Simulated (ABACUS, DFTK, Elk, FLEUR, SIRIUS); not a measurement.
**Equation of state of Au under PBEsol**

The structure is cubic, space group Fm-3m (No. 225). Conventional cell: a = 4.070 Å, b = 4.070 Å, c = 4.070 Å, α = 90.00°, β = 90.00°, γ = 90.00°. Au (site symmetry m-3m) is surrounded by 12 Au at 2.88 Å.

The cell was scaled at fixed shape and fractions and run with SIRIUS, all-electron FP-LAPW, apw+lo standard; PBEsol, k mesh 11 × 11 × 11 on the cell of 1 atom, fermi-dirac occupations of 0.05 eV, no spin polarisation, no spin-orbit coupling. Energies are those that the program minimises, any entropy of the smearing included. For a metal such a mesh isn't converged to the digits shown.

```tsv
V (Å³/atom)	energy over the lowest row (meV/atom)
15.8435	50.10
16.1806	23.76
16.5177	7.41
16.8548	0.00
17.1919	0.42
17.5290	?
17.8661	21.15
```

**Question.** Fit the third-order Birch-Murnaghan form, give V0, B0 and B′, and predict the energy left open.

**Answer.** With y = (V0/V)^(2/3), E = E0 + (9 V0 B0/16) [(y - 1)³ B′ + (y - 1)² (6 - 4y)]. Least squares through the rows shown give V0 = 17.0030 Å³/atom, E0 = -0.73 meV, B0 = 177.6 GPa (1 eV/Å³ = 160.218 GPa) and B′ = 5.31, with a largest miss of 0.02 meV. At V = 17.5290 the form with these constants gives 7.73 meV; the run gave 7.61 meV an atom, a miss beyond those of the fit, so one smooth form does not hold here. Other set-ups at this level, from all their volumes (Å³/atom, GPa): ABACUS, PseudoDojo NC SR 0.4.1 PBEsol standard, plane waves: V0 16.974, B0 176.4; DFTK, PseudoDojo SR PBEsol 0.4.1 standard (PBEsol): V0 16.973, B0 176.4; Elk, all-electron APW+lo, large basis: V0 17.011, B0 175.7; FLEUR, all-electron, FLAPW: V0 17.017, B0 175.7. Measured volume: 16.96 Å³/atom at 298.15 K (a printed reference work), so the fit lies +0.3 % from it. The runs are for a static lattice.

Wall times, where recorded: PBEsol single point in Elk, 84 s on 4 threads. Each time covers all that its run computed. The hosts were shared with other jobs, which can slow a run.
